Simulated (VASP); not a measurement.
CuCl in VASP 6.6.1, single-point calculation

INCAR

```
EDIFF = 1E-7
SIGMA = 0.02
IBRION = -1
LCHARG = .FALSE.
ISIF = 2
LREAL = .FALSE.
PREC = Accurate
LWAVE = .FALSE.
NBANDS = 16
ISYM = 1
ISMEAR = -1
GGA = 91
LASPH = .TRUE.
NSW = 0
NELM = 50
ENCUT = 200
```

KPOINTS

```
KPOINTS created by Atomic Simulation Environment
0
Gamma
8 8 8
0 0 0
```

POSCAR

```
Cu Cl
 1.0000000000000000
     1.9362730274051947    1.1179077535970008    3.1616189682000000
    -1.9362730274051947    1.1179077535970008    3.1616189682000000
     0.0000000000000000   -2.2358155071940016    3.1616189682000000
 Cu  Cl
   1   1
Cartesian
 -0.0000000000000001 -0.0000000000000001  9.4041231067958702
 -0.0000000000000000  0.0000000000000000  2.2907054565759313
```

The recommended PBE PAW datasets give the neutral cell 18 valence electrons.

Command

```
mpirun -np 1 vasp_std
```

Problem. How does this run end, and what does it give?

Solution. It converged. Results: gap between bands v and c on the k mesh 0.73 eV; least direct gap on the k mesh 0.73 eV; pressure -91.8 GPa. Band v is the last that the valence electrons fill when counted band by band, and c is the next.

OSZICAR

```
N       E                     dE             d eps       ncg     rms          rms(c)
DAV:   1     0.703526008530E+02    0.70353E+02   -0.51010E+03  2112   0.547E+02
DAV:   2    -0.269099925654E+01   -0.73044E+02   -0.67457E+02  2424   0.164E+02
DAV:   3    -0.512380439213E+01   -0.24328E+01   -0.24225E+01  2632   0.335E+01
DAV:   4    -0.514977722274E+01   -0.25973E-01   -0.25970E-01  2496   0.390E+00
DAV:   5    -0.515022679764E+01   -0.44957E-03   -0.44957E-03  2656   0.473E-01    0.112E+01
DAV:   6    -0.491947902867E+01    0.23075E+00   -0.36507E+00  2096   0.302E+01    0.654E+00
DAV:   7    -0.477951946503E+01    0.13996E+00   -0.67689E-01  2096   0.152E+01    0.452E+00
DAV:   8    -0.479008236125E+01   -0.10563E-01   -0.30267E-02  2864   0.211E+00    0.427E-01
DAV:   9    -0.478699527229E+01    0.30871E-02   -0.14013E-02  2376   0.198E+00    0.714E-02
DAV:  10    -0.478728588631E+01   -0.29061E-03   -0.86296E-04  2392   0.194E-01    0.557E-02
DAV:  11    -0.478728557033E+01    0.31598E-06   -0.19365E-05  2776   0.478E-02    0.252E-02
DAV:  12    -0.478728581215E+01   -0.24182E-06   -0.27684E-06  3032   0.206E-02    0.141E-02
DAV:  13    -0.478728568674E+01    0.12541E-06   -0.49247E-06  2656   0.375E-02    0.333E-03
DAV:  14    -0.478728573750E+01   -0.50759E-07   -0.67116E-07  2680   0.793E-03
   1 F= -.47872857E+01 E0= -.47872857E+01  d E =-.563299E-10
```

On sound settings PBE gives a gap of 0.48 eV on its mesh and a pressure of -1.2 GPa for the intended cell.

The VASP run behind this (2 atoms in its input) took 9.6 s of wall time on one MPI rank of Intel Xeon Platinum 8488C. The host was shared with other jobs, which can slow a run.
